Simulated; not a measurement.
Crystal: AgAu.

```
Au Ag
1.0
     1.45759    0.84154    4.73064
    -1.45759    0.84154    4.73064
     0.00000   -1.68308    4.73064
Au Ag
1 1
Direct
  0.50000 0.50000 0.50000
  0.00000 0.00000 0.00000
```

The cell comes from a database or a generator and needn't be the stable form of this composition.

Base run:

| Property | Result |
| --- | --- |
| Program | unnamed code |
| Functional | PBEsol |
| Potentials or basis | built-in PAW |
| Cutoff | 420 eV (not typed: the program's choice for these potentials) |
| k mesh | 11 × 11 × 11 |
| Occupations | fermi-dirac, width 0.05 eV |
| Spin | spin-orbit coupling, no magnetisation |

Its results: band gap on the k mesh none (metal or under the smearing width); pressure -5.6 GPa.

Q: The run is repeated on the same cell with these changes: spin from spin-orbit coupling, no magnetisation to no spin polarisation; potential files from those of the base run to others of the same set. What comes out?

A: Band gap on the k mesh none (metal or under the smearing width); pressure -4.7 GPa.

Caveats: the PAW data sets come from PBE, with cores solved anew for the run's functional, which leaves a small shift of forces and pressure; spin-orbit coupling is left out, which moves the levels of the heavy elements (some runs).

Wall-clock times with 2 atoms in the input: PBEsol band structure, 12 s; PBEsol band structure with spin-orbit coupling, 77 s. They ran on 2 threads of Intel Xeon at 2.5 GHz (Skylake/Cascade Lake). Each time covers all that its run computed. The hosts were shared, so the times are rough. The program was a development build.
